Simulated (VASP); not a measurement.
Runs of VASP 6.6.1 on CaMn2P2. Symmetry: P-3m1, No. 164, trigonal system. The conventional cell has a = 3.795 Å, b = 3.795 Å, c = 6.782 Å, α = 90.00°, β = 90.00°, γ = 120.00°. Mn (site symmetry 3m) has 4 P at 2.27 to 2.30 Å as nearest neighbours. Around Ca (site symmetry -3m) lie 6 P at 2.91 Å. P (site symmetry 3m) has 4 Mn at 2.27 to 2.30 Å as nearest neighbours. The cell is a database's computed one.

```csv
level,gap on the mesh (eV),pressure (GPa),moment (μB),relaxed volume (Å³/atom),largest force (eV/Å)
PBE+dDsC,none,0.1,(b),16.40,0.02
PBE+D3,none,0.0,3.69,16.38,0.01
PBE+D3(BJ),none,0.0,3.64,16.22,-
PBE+TS-HI,none,0.0,3.65,16.17,0.01
PBE+TS,none,0.1,(a),15.73,0.02
PBE+D4,none,0.0,3.67,16.34,0.02
PBE+D2,none,0.0,3.59,16.23,0.01
PBE,none,0.0,3.81,16.85,0.01
```

Alike in all rows: task relaxation of cell and atoms; potentials or basis VASP PAW PBE potentials, release 64 (Mn_pv, Ca_sv, P); spin collinear, ferromagnetic start; cell relaxed; k mesh 6 × 6 × 3; cutoff (eV) 600; smearing fermi-dirac 0.05 eV.

Q: Estimate the missing entries.

A: (a) 3.52; (b) 3.68.

Caveats: only a ferromagnetic start was run, and an antiferromagnetic order may lie lower in energy; pairwise dispersion overbinds metals, which lowers pressure and volume (some runs); atom-pairwise D2, TS and ULG terms overbind metals (some runs).

A gap of «none» marks a metal or a gap under the smearing width.

Run times: 8 timed runs behind this (inputs of 5 atoms) took 3 to 12 min of wall time each (median 6.6 min), on one MPI rank of AMD EPYC 9R45 (Zen 5). Of these: PBE cell relaxation, 3 min; PBE+D3 cell relaxation, 5.8 min; PBE+D4 cell relaxation, 6 min; PBE+D2 cell relaxation, 6.4 min; PBE+D3(BJ) cell relaxation, 7.3 min. The times give a sense of scale, and aren't a controlled comparison. The hosts were shared with other jobs, which can slow a run.
